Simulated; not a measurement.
The system is MnS.

```
Mn S
1.0
     3.95358    0.00000    0.00000
    -1.97679    3.42390    0.00000
     0.00000    0.00000    6.34253
Mn S
2 2
Direct
  0.66667 0.33333 0.49884
  0.33333 0.66667 0.99884
  0.33333 0.66667 0.62615
  0.66667 0.33333 0.12615
```

The cell is a database's computed one.

```yaml
Program: an electronic-structure code
Task: relaxation of cell and atoms
Functional: RPBE
Dispersion: D3(BJ)
Potentials_or_basis: built-in PAW
Cutoff: "420 eV (not typed: the program's choice for these potentials)"
k_mesh: 8 × 8 × 4
Occupations: fermi-dirac, width 0.05 eV
Spin: collinear spin, ferromagnetic start
Starting_moments: "[4.0, 4.0, 0.0, 0.0] μB"
```

At the start: volume 21.46 Å³/atom.

**Question.** How do energy, volume and symmetry change on relaxing?

**Answer.** It ends after 22 steps and the volume is 15.58 Å³/atom (-27.4 %); space group P6_3/mmc (No. 194, to 0.05 Å); moment 6.33 μB per cell.

The path:
```
step  energy change (eV)  largest force (eV/Å)  volume (Å³)
   1              0.0000                0.3401        85.86
   2             -0.1562                0.1841        80.80
   3             -0.2337                0.0225        75.30
   4             -0.2538                0.1319        71.70
   5             -0.2603                0.0382        70.44
   6             -0.2957                0.1510        68.55
   7             -0.6604                0.7461        65.69
   8             -1.1466                1.2522        61.13
   9             -1.2833                0.8401        61.74
  10             -1.5080                0.2294        63.34
  11             -1.5187                0.0619        63.64
  12             -1.5305                0.0148        63.40
  13             -1.5775                0.1292        61.98
  14             -1.5821                0.1441        62.34
  15             -1.5850                0.1093        62.20
  16             -1.5869                0.0038        62.18
  17             -1.5870                0.0004        62.22
  18             -1.5872                0.0001        62.25
  19             -1.5874                0.0012        62.33
  20             -1.5874                0.0006        62.32
  21             -1.5874                0.0001        62.32
  22             -1.5822                0.0001        62.32
```

Final structure:
```
Mn S
1.0
     3.90875    0.00000    0.00000
    -1.95438    3.38508    0.00000
     0.00000    0.00000    4.71011
Mn S
2 2
Direct
  0.66667 0.33333 0.56250
  0.33333 0.66667 0.06250
  0.33333 0.66667 0.56250
  0.66667 0.33333 0.06250
```

Caveat: the volume moved by over 15 %; the plane-wave basis is chosen anew once the cell has moved, so the energies of steps on either side of that aren't comparable; only a ferromagnetic start was run, and an antiferromagnetic order may lie lower in energy; the PAW data sets come from PBE, with cores solved anew for the run's functional, which leaves a small shift of forces and pressure.

Timing: the RPBE+D3(BJ) cell relaxation behind this (4 atoms in its input) took 81 s (wall time) on 2 threads of AMD EPYC 9R45 (Zen 5), with a peak memory of 0.52 GiB. The command was `dft run input.yaml --threads 2 --pin off --max-ram 5632MiB --backend cpu --events-out ev --progress --plain --runs-dir out`. The host was shared with other jobs. The program was a development build.
